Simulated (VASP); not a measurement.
# TaN: single point with PBE

TaN:

```xyz
4
Lattice="3.0500 0.0000 0.0000 -1.5250 2.6414 0.0000 0.0000 0.0000 4.9400" Properties=species:S:1:pos:R:3 pbc="T T T"
Ta    0.0000    1.7609    0.0000
Ta    1.5250    0.8805    2.4700
N     0.0000    1.7609    1.9019
N     1.5250    0.8805    4.3719
```

```
Program             : VASP 6.6.1
Task                : single point
Functional          : PBE
Potentials or basis : VASP PAW PBE potentials, release 64 (Ta_pv, N)
Cutoff              : 520 eV
k mesh              : 18 × 18 × 10
Occupations         : gaussian, width 0.15 eV
Spin                : no spin polarisation
```

- Pressure: 140.3 GPa
- Largest force: 2.370 eV/Å
- Band gap on the k mesh: none (metal or under the smearing width)

Forces in eV/Å, atoms in the order of the input:
```
Ta   0.000  0.000  2.370
Ta   0.000  0.000  2.370
N    0.000  0.000 -2.370
N    0.000  0.000 -2.370
```

Stress tensor (GPa, compression positive):
```
149.01   0.00   0.00
  0.00 149.01   0.00
  0.00   0.00 122.86
```

Levels at points of the mesh, in eV from the Fermi level:
```
           k point  band 13  band 14  band 15  band 16  band 17  band 18  band 19  band 20
(0.00, 0.00, 0.00)    -7.88    -7.56    -0.82    -0.82    -0.35     2.15     2.68     2.68
(0.50, 0.00, 0.00)    -6.18    -5.22    -2.44    -1.04     0.44     1.44     2.03     3.78
(0.00, 0.00, 0.50)    -8.47    -8.47     1.21     1.21     1.21     1.21     1.87     1.87
(0.50, 0.00, 0.50)    -6.51    -6.51    -0.47    -0.47     2.16     2.16     2.28     2.28
```

Wall time 83 s on 1 thread of Intel(R) Xeon(R) 6975P-C (Granite Rapids) (shared host), peak memory 0.29 GiB.

Caveat: the pressure on the cell as given is tens of GPa; forces of over 1 eV/Å show positions far from the minimum, so gaps and moduli don't describe the material at rest. The run has no spin-orbit coupling, so splittings on Ta are missing.
